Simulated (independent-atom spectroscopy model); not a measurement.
Simulated microprobe data: single-scattering Monte Carlo (8000 tracks, Dirac elastic cross sections, Joy-Luo stopping), k-ratios against notional pure-element standards, absorption on the way out, no fluorescence or Coster-Kronig feeding. H to Be give no line.

Q: At 25 keV and take-off angle 40° a compound of density 5.67 g/cm³ gives the k-ratios Co Kα 0.0963, Cu Kα 0.208, Sn Lα 0.164, Se Lα 0.249. It holds only these elements. What is its simplest formula?

A: The composition follows by iterating the matrix correction: CoCu₂SnSe₄, with mass fractions Co 9.5 %, Cu 20.5 %, Sn 19.1 %, Se 50.9 %. The matrix corrections, mass fraction over k-ratio, are Co 0.99, Cu 0.98, Sn 1.17, Se 2.04; the escaping fractions of the generated X-rays are Co 0.92, Cu 0.93, Sn 0.70, Se 0.26.

Run: 0.88 s of CPU time on 1 thread of Intel(R) Xeon(R) Processor @ 2.60GHz (shared host), peak memory 0.87 GiB. The time includes the standards where they had not yet been cached.
